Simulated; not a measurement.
# MnRh: one input, then a changed one

Structure from Materials Project entry mp-417 (possibly hypothetical), not relaxed further.

First run: DFT, PBE, all-electron LAPW, scalar-relativistic.

Command: `dft run input.yaml --threads 1 --pin off --max-ram 3072MiB --backend cpu --events-out ev --progress --plain --runs-dir out` The run took 31 s on 1 thread of Arm Neoverse N1 (shared host).

```yaml
crystal:
  lattice:
    - [3.02748965, 0.0, 0.0]
    - [0.0, 3.02748965, 0.0]
    - [0.0, 0.0, 3.02748965]
  atoms:
    - { symbol: Mn, position: [0.0, 0.0, 0.0] }
    - { symbol: Rh, position: [0.5, 0.5, 0.5] }
kpoints:
  mp_grid: { grid: [11, 11, 11] }
scf:
  occupations: { method: fermi_dirac, width: 0.05 }
hamiltonian:
  xc: pbe
  pseudopotentials: { kind: all_electron, lapw: { basis_error: 0.001 } }
output:
  forces: true
  stress: true
  eigenvalues: true
  dos: { projected: true, de: 0.2, e_range: [-14, 8] }
```

Result: converged; pressure -16.85 GPa; no gap on the k mesh; 12 SCF iterations.

Spin polarisation is left out, and whether a magnetic state lies lower isn't shown here.

The input is then changed:

```diff
@@ -11,6 +11,7 @@
 scf:
   occupations: { method: fermi_dirac, width: 0.05 }
+  lower_state_search: light
 hamiltonian:
-  xc: pbe
+  xc: revpbe
   pseudopotentials: { kind: all_electron, lapw: { basis_error: 0.001 } }
 output:
@@ -18,4 +19,3 @@
   stress: true
   eigenvalues: true
-  dos: { projected: true, de: 0.2, e_range: [-14, 8] }
```

**Question.** Predict the outcome of the changed run.

**Answer.** It converged; pressure -13.72 GPa; no gap on the k mesh; 11 SCF iterations.
